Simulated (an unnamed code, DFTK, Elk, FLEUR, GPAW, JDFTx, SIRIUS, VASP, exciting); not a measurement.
## TaN: programs and potentials compared

```
Ta N
1.0
     0.00000    2.21132    2.21132
     2.21132    0.00000    2.21132
     2.21132    2.21132    0.00000
Ta N
1 1
Cartesian
  2.2113 2.2113 2.2113
  0.0000 0.0000 0.0000
```

The cell comes from a database or a generator and needn't be the stable form of this composition.

Alike in all runs: task equation of state; functional PBEsol; k mesh 10 × 10 × 10; occupations fermi-dirac, width 0.05 eV; no spin polarisation; no spin-orbit coupling.

| program and potentials | plane-wave cutoff (eV) | notes | equilibrium volume (Å³/atom) | bulk modulus (GPa) |
| --- | --- | --- | --- | --- |
| SIRIUS, all-electron FP-LAPW, apw+lo standard | - | - | 10.47 | 356.0 |
| FLEUR, all-electron, FLAPW | - | - | ? | ? |
| DFTK, PseudoDojo SR PBEsol 0.4.1 standard (PBEsol) | 1143 | - | 10.46 | 355.4 |
| VASP, PBE PAW files N, Ta_pv, 520 eV | 520 | potentials made for PBE | 10.50 | 357.8 |
| GPAW, PAW data sets generated for this functional | 800 | - | 10.48 | 356.5 |
| SIRIUS, PseudoDojo 0.4.1 PBEsol standard (scalar relativistic) | 1152 | - | 10.45 | 355.4 |
| unnamed code, all-electron LAPW, scalar-relativistic | - | - | 10.47 | 354.2 |
| exciting, all-electron LAPW+lo, shipped species files, valence relativity iora* | - | - | 10.47 | 352.8 |
| JDFTx, PseudoDojo-SR-PBEsol-0.4.1-standard with smoothed tails | 1143 | - | 10.46 | 355.4 |
| Elk, all-electron APW+lo, large basis | - | - | 10.47 | 353.9 |

Task: Estimate from the other rows what the run with FLEUR, all-electron, FLAPW gave.

Result: Equilibrium volume 10.47 Å³/atom; bulk modulus 354.7 GPa. The other rows, which needn't bracket it: equilibrium volume 10.45 to 10.50; bulk modulus 352.8 to 357.8.

Run times (inputs of 2 atoms): PBEsol equation of state in the unnamed code, 1.9 min on one thread. The times give a sense of scale. The hosts were shared, and the unnamed code was a development build.
